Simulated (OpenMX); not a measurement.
Input of an OpenMX 3.8.5 run:

The input TlF.dat:

```
System.CurrrentDirectory             ./
System.Name                          TlF
DATA.PATH                            ./DFT_DATA13
level.of.stdout                      1
level.of.fileout                     0
Species.Number                       2
<Definition.of.Atomic.Species
  Tl  Tl8.0-s3p2d2f1         Tl_PBE13
  F   F6.0-s2p2d1            F_PBE13
Definition.of.Atomic.Species>

Atoms.Number                         2
Atoms.SpeciesAndCoordinates.Unit     FRAC
<Atoms.SpeciesAndCoordinates
    1  Tl    0.0175460000    0.0075210000    0.0076760000   9.500  9.500
    2  F     0.4836390000    0.4921370000   -0.0223550000   3.500  3.500
Atoms.SpeciesAndCoordinates>

Atoms.UnitVectors.Unit               Ang
<Atoms.UnitVectors
    -1.9020000000    1.9020000000    3.0600000000
     1.9020000000   -1.9020000000    3.0600000000
     1.9020000000    1.9020000000   -3.0600000000
Atoms.UnitVectors>

scf.XcType                           GGA-PBE
scf.SpinPolarization                 off
scf.ElectronicTemperature            580.226
scf.energycutoff                     500.0
scf.maxIter                          100
scf.EigenvalueSolver                 band
scf.Kgrid                            11 11 11
scf.Mixing.Type                      rmm-diisk
scf.Init.Mixing.Weight               0.05
scf.Min.Mixing.Weight                0.001
scf.Max.Mixing.Weight                0.3
scf.Mixing.History                   25
scf.Mixing.StartPulay                8
scf.criterion                        1.0e-8
scf.stress.tensor                    on
MD.Type                              nomd
```

Potentials or basis: OpenMX 2013 PBE set, Tl8.0-s3p2d2f1, F6.0-s2p2d1, grid cutoff 500 Ry.

Launch:

```bash
$ openmx TlF.dat -nt 1 > TlF.std
```

(1) Estimate the pressure.

(2) Predict the Mulliken charges.

## Answers

(1) 3.7 GPa.

(2) Tl +0.53; F -0.53 e.

Caveat: spin-orbit coupling is left out, which as a rule narrows the gap of such compounds by several tenths of an eV; an odd mesh through Γ misses points on the zone boundary, where band edges often lie; the basis of atomic orbitals isn't converged, which shifts pressures, moduli and gaps.

A run of the PBE single point behind this (2 atoms in its input) took 4.2 min of wall time on one thread of Intel Xeon at 2.7 GHz. The host was shared with other jobs.
